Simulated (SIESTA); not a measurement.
The system is ZrB.

```xyz
2
Lattice="0.0000 2.3250 2.3250 2.3250 0.0000 2.3250 2.3250 2.3250 0.0000" Properties=species:S:1:pos:R:3 pbc="T T T"
Zr    0.0000    0.0000    0.0000
B     2.3250    2.3250    2.3250
```

Base run:

| Item | Value |
| --- | --- |
| Program | SIESTA 5.4.2 |
| Functional | AM05 |
| Potentials or basis | PseudoDojo 0.4 standard (PBEsol files) |
| Basis | DZP (energy shift 0.003 Ry; two zetas on semicore shells) |
| Grid cutoff | 800 Ry |
| Energy shift | 0.003 Ry |
| k mesh | 10 × 10 × 10 |
| Occupations | fermi-dirac, width 0.05 eV |
| Spin | no spin polarisation |

Its results: band gap on the k mesh none (metal or under the smearing width); pressure 29.5 GPa.

Problem. After a change of settings the same cell gave: band gap on the k mesh none (metal or under the smearing width); pressure 30.4 GPa. Which change was it?
A. functional from AM05 to WC
B. functional from AM05 to PBEsol
C. functional from AM05 to BLYP; potentials or basis from PseudoDojo 0.4 standard (PBEsol files) to PseudoDojo 0.4 standard (PBE files)
D. functional from AM05 to PW91; potentials or basis from PseudoDojo 0.4 standard (PBEsol files) to PseudoDojo 0.4 standard (PBE files)

Solution. B.

Caveats: the pressure on the cell as given is tens of GPa; the basis of atomic orbitals isn't converged, which shifts pressures, moduli and gaps; the potentials were made for another functional, which shifts forces and pressure (some runs).

Runs at the PBE level aren't shown here.

Timing: 8 timed runs behind this (inputs of 2 atoms) took 58 to 64 s of wall time each (median 61 s), on one thread of Intel Xeon 6975P-C (Granite Rapids). For example: BLYP single point, 58 s; WC single point, 59 s; PBEsol single point, 60 s; AM05 single point, 61 s; PW91 single point, 63 s. Launch command of the longest: `siesta < ZrB.fdf > ZrB.out 2>&1`. Each time covers all that its run computed. The hosts were shared with other jobs.
